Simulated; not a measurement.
**Te₂Ru: the relaxed cell by functional**

The starting cell is an entry of the Crystallography Open Database (1985):

```
CELL_PARAMETERS angstrom
5.29150 0.00000 0.00000
0.00000 6.40430 0.00000
0.00000 0.00000 4.01180
ATOMIC_POSITIONS crystal
Te 0.21810 0.36760 0.00000
Te 0.78190 0.63240 0.00000
Te 0.71810 0.13240 0.50000
Te 0.28190 0.86760 0.50000
Ru 0.00000 0.00000 0.00000
Ru 0.50000 0.50000 0.50000
```

Atoms and cell were relaxed at zero pressure with plane-wave PAW DFT (one set of PAW datasets, made under PBE, for all functionals; 420 eV, r2SCAN 500 eV; 6×4×6 Γ-centred mesh, fermi-dirac occupations of width 0.020 eV; no spin polarisation, no spin-orbit coupling, no dispersion correction), keeping the symmetry (Pnnm, No. 58).

Q: How do the functionals compare with each other and with the entry?

A: The relaxed conventional cells:

```
functional  a (Å)  b (Å)  c (Å)  volume (Å³/atom)  formation energy (eV/atom)
       LDA  5.236  6.347  3.991             22.11                      -0.353
    PBEsol  5.266  6.384  4.018             22.51                      -0.347
       PBE  5.348  6.467  4.068             23.44                      -0.310
    r2SCAN  5.334  6.441  4.039             23.13                      -0.400
 the entry  5.292  6.404  4.012             22.66                           –
```

LDA gives the smallest volume and PBE the largest, 6.0 % more, the usual order, since LDA overbinds and PBE's gradient terms loosen the lattice. Against the entry's volume: LDA -2.4 %, PBEsol -0.7 %, PBE +3.5 %, r2SCAN +2.1 %; PBEsol comes nearest. The formation energies span 0.09 eV an atom, lowest under r2SCAN.

Caveats: each relaxation keeps the start's symmetry, so a distorted cell may lie lower; computed cells are at 0 K with fixed nuclei, while the entry holds thermal expansion, often some tenths of a per cent in volume and more in soft crystals; no spin-orbit coupling, which moves formation energies of heavy elements; formation energies are at zero smearing against the elements' usual phases under the same functional, gases as free molecules, uncorrected.

Timing: 5 timed runs behind this (inputs of 6 atoms) took 44 to 78 s of wall time each (median 52 s), on 2 threads of Intel Xeon 6975P-C (Granite Rapids). Launch command: `dft run input.yaml --threads 2 --pin off --max-ram 5632MiB --backend cpu --events-out ev --progress --plain --runs-dir out`. The hosts were shared, and the program was a development build.
